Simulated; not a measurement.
# Cs2LiPdF6, space group Fm-3m: a dry run that shows the plan

Computed with the DFT code, driven from Python.

At the Python prompt:
```pycon
>>> import warnings
>>> import dft as az
>>> warnings.simplefilter("ignore", az.DeckWarning)
>>> cell = (
...     az.Lattice.of([0.0, 4.370866, 4.370866], [4.370866, 0.0, 4.370866], [4.370866, 4.370866, 0.0])
...     .atom("Cs", [0.75, 0.75, 0.75])
...     .atom("Cs", [0.25, 0.25, 0.25])
...     .atom("Li", [0.5, 0.5, 0.5])
...     .atom("Pd", [0.0, 0.0, 0.0])
...     .atom("F", [0.760581, 0.239419, 0.239419])
...     .atom("F", [0.239419, 0.239419, 0.760581])
...     .atom("F", [0.239419, 0.760581, 0.760581])
...     .atom("F", [0.239419, 0.760581, 0.239419])
...     .atom("F", [0.760581, 0.239419, 0.760581])
...     .atom("F", [0.760581, 0.760581, 0.239419])
... )
>>> [site.symbol for site in cell.resolved().sites]
['Cs', 'Cs', 'Li', 'Pd', 'F', 'F', 'F', 'F', 'F', 'F']
>>> model = cell.calculation().functional("pbesol").kpoints(4, 4, 4).occupations("cold", width=0.15)
>>> session = model.session()
>>> print("features:", ", ".join(session.active_features))
features: AnyPaw, Paw, PbeFamilyXc, FractionalOccupations, ColdSmearing
>>> print("SCF threshold (eV):", session.dr2_threshold)
SCF threshold (eV): 1e-07
>>> planned = session.plan(dry_run=True)
>>> told = planned.describe()
>>> for name in ("ecut_ev", "ecutrho_ev", "n_bands", "nominal_top_band", "n_pw_range", "fft_dense", "fft_smooth", "n_sym_ops", "cell_volume_ang3"):
...     print(f"{name:18s} {told[name]}")
...
ecut_ev            420.0
ecutrho_ev         1680.0
n_bands            51
nominal_top_band   41
n_pw_range         [3250, 3287]
fft_dense          [45, 45, 45]
fft_smooth         [45, 45, 45]
n_sym_ops          48
cell_volume_ang3   167.0061531575453
>>> print("irreducible k-points and weights")
irreducible k-points and weights
>>> for k, weight in zip(told.kpoints_frac, told.kweights):
...     print(f"  {k[0]:8.4f} {k[1]:8.4f} {k[2]:8.4f}  {weight:.5f}")
...
    0.0000   0.0000   0.0000  0.01562
    0.0000   0.0000   0.2500  0.12500
    0.0000   0.0000  -0.5000  0.06250
    0.0000   0.2500   0.2500  0.09375
    0.0000   0.2500  -0.5000  0.37500
    0.0000   0.2500  -0.2500  0.18750
    0.0000  -0.5000  -0.5000  0.04688
    0.2500  -0.5000  -0.2500  0.09375
```

The structure comes from a database and needn't be a stable phase.

The run behind this (10 atoms in its input) needed 1 s of wall time on one thread of Arm Neoverse V1. The host was shared, so the time is rough. The program was a development build.
